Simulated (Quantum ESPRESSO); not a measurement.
Wanted: the native input for a Quantum ESPRESSO 7.5 run.

```
Task                       : work function
Functional                 : PBE
Potentials or basis        : PseudoDojo 0.4.1 SR PBE standard
Cutoff                     : 1170 eV
Density cutoff             : 4680 eV
k mesh                     : 11 × 11 × 1
Occupations                : fermi-dirac, width 0.05 eV
Spin                       : no spin polarisation
Boundary across the vacuum : none
Mixing mode                : local-TF
Mixing beta                : 0.3
Most SCF iterations        : 150
SCF threshold              : 5e-09 Ry
```

The system is TaIn2Se2, a slab with vacuum.

```
In Se Ta
1.0
     3.44098    0.00000    0.00000
    -1.72049    2.97998    0.00000
     0.00000    0.00000   24.34790
In Se Ta
2 2 1
Direct
  0.33333 0.66667 0.30803
  0.33333 0.66667 0.69197
  0.33333 0.66667 0.43201
  0.33333 0.66667 0.56799
  0.66667 0.33333 0.50000
```

The input as run:

pw.in

```
&CONTROL
  calculation = 'scf'
  prefix = 'pwscf'
  outdir = './tmp'
  pseudo_dir = './pseudo'
  tprnfor = .true.
  disk_io = 'low'
/
&SYSTEM
  ibrav = 0
  celldm(1) = 8
  nat = 5
  ntyp = 3
  ecutwfc = 86
  nbnd = 47
  occupations = 'smearing'
  smearing = 'fd'
  degauss = 0.00367493
/
&ELECTRONS
  conv_thr = 5d-09
  electron_maxstep = 150
  mixing_beta = 0.3
  mixing_mode = 'local-TF'
/
ATOMIC_SPECIES
In   114.8180 In.upf
Se    78.9710 Se.upf
Ta   180.9479 Ta.upf
CELL_PARAMETERS alat
  0.8128135376883  -0.0000000000000   0.0000000000000
 -0.4064067688643   0.7039171721760   0.0000000000000
  0.0000000000000   0.0000000000000   5.7513568891346
ATOMIC_POSITIONS crystal
In     0.3333333300    0.6666666600    0.3080348300
Se     0.3333333300    0.6666666600    0.4320148478
Ta     0.6666666700    0.3333333400    0.5000000000
Se     0.3333333300    0.6666666600    0.5679851522
In     0.3333333300    0.6666666600    0.6919651700
K_POINTS automatic
11 11 1 0 0 0
```

pp_density.in

```
&INPUTPP
  prefix = 'pwscf'
  outdir = './tmp'
  filplot = 'density.dat'
  plot_num = 0
/
&PLOT
  nfile = 1
  filepp(1) = 'density.dat'
  iflag = 3
  output_format = 6
  fileout = 'density.cube'
/
```

pp_potential.in

```
&INPUTPP
  prefix = 'pwscf'
  outdir = './tmp'
  filplot = 'potential.dat'
  plot_num = 11
/
&PLOT
  nfile = 1
  filepp(1) = 'potential.dat'
  iflag = 3
  output_format = 6
  fileout = 'potential.cube'
/
```

pp_elf.in

```
&INPUTPP
  prefix = 'pwscf'
  outdir = './tmp'
  filplot = 'elf.dat'
  plot_num = 8
/
&PLOT
  nfile = 1
  filepp(1) = 'elf.dat'
  iflag = 3
  output_format = 6
  fileout = 'elf.cube'
/
```

Potentials or basis: PseudoDojo 0.4.1 SR PBE standard.

Run with:

```sh
$ OMP_NUM_THREADS=1 mpirun -n 2 pw.x -nk 2 -in pw.in > pw.out
$ OMP_NUM_THREADS=1 mpirun -n 1 pp.x -in pp_density.in > pp_density.out
$ OMP_NUM_THREADS=1 mpirun -n 1 pp.x -in pp_potential.in > pp_potential.out
$ OMP_NUM_THREADS=1 mpirun -n 1 pp.x -in pp_elf.in > pp_elf.out
```

Results of the run:

| Property | Result |
| --- | --- |
| Largest force | 0.471 eV/Å |
| Band gap on the k mesh | none (metal or under the smearing width) |
| Work function of the upper face | 3.57 eV |
| Work function of the lower face | 3.57 eV |

Run time: 6.3 min on 2 MPI ranks on AMD EPYC 7R43 64-Core Processor (Zen 3), with other jobs on the host, peak memory 0.9 GiB a rank.
